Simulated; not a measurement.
CaPb3: the change of pressure with volume per atom

All results are calculated. Periodic Kohn-Sham DFT of a crystal at fixed atoms; pressure and stress are positive in compression; the energy is the free energy less that of spherical unpolarised free atoms; site moments are those in the method's own spheres, positive along +z.

Cell of the first row (space group Pm-3m, No. 221):
```
cell vectors (Å)
   4.7912     0.0000     0.0000
   0.0000     4.7912     0.0000
   0.0000     0.0000     4.7912
atoms (fractions of the cell vectors)
Ca  0.00000  0.00000  0.00000
Pb  0.00000  0.50000  0.50000
Pb  0.50000  0.00000  0.50000
Pb  0.50000  0.50000  0.00000
```

Settings of every row: method all-electron PAW; functional LDA; relativity scalar; k mesh 7x7x7; filling fermi-dirac; smearing width 0.03 eV; nucleus gaussian.

Atom start moment: 0 on all atoms.

Limits: no spin-orbit coupling on heavy atoms.

```csv
row,volume per atom (Å³),pressure (GPa)
1,27.495,0.239
2,28.665,-1.605
3,29.25,?
4,29.543,-2.722
5,30.42,-3.664
```

Question: what pressure should row 3 give?

Worked fit of pressure. Take u = (V_r/V)^(2/3) − 1 with V_r = 29.104 Å³ an atom, which is twice the finite (Eulerian) strain; such expansions in the strain, on which the Birch-Murnaghan equation of state is built, carry the rest volume and the bulk modulus. The shown rows have u = 0.03864, 0.01018, -0.00993, -0.02905. Least squares give pressure = −2.1889 + 55.909 × u + 178.63 × u² GPa; a straight line predicts inner rows, each left out in turn, worse (root mean square 0.13 against 0.0093 GPa). The rows lie off it by 0.001, -0.004, 0.004, -0.002. The pressure vanishes at u = 0.0352, or V = 27.63 Å³ an atom, and there the bulk modulus at fixed shape and fractions is B = −V dP/dV = (2/3)(1 + u) dP/du = 47.3 GPa. The withheld row has u = -0.00333, so the fit gives −2.1889 + 55.909 × (-0.00333) + 178.63 × (-0.00333)² = -2.373 GPa.

The calculation gave -2.373 GPa. The fit meets it to the printed digit.

Time and hardware: 5 timed runs behind this (inputs of 4 atoms) took 8.5 to 21 s of wall time each (median 8.7 s), on one thread of Intel Xeon Platinum 8488C (Sapphire Rapids). Launch command: `dft run input.yaml --threads 1 --pin off --max-ram 4096MiB --backend cpu --events-out ev --progress --plain --runs-dir out`. The hosts were shared, so the times are rough. The program was a development build.
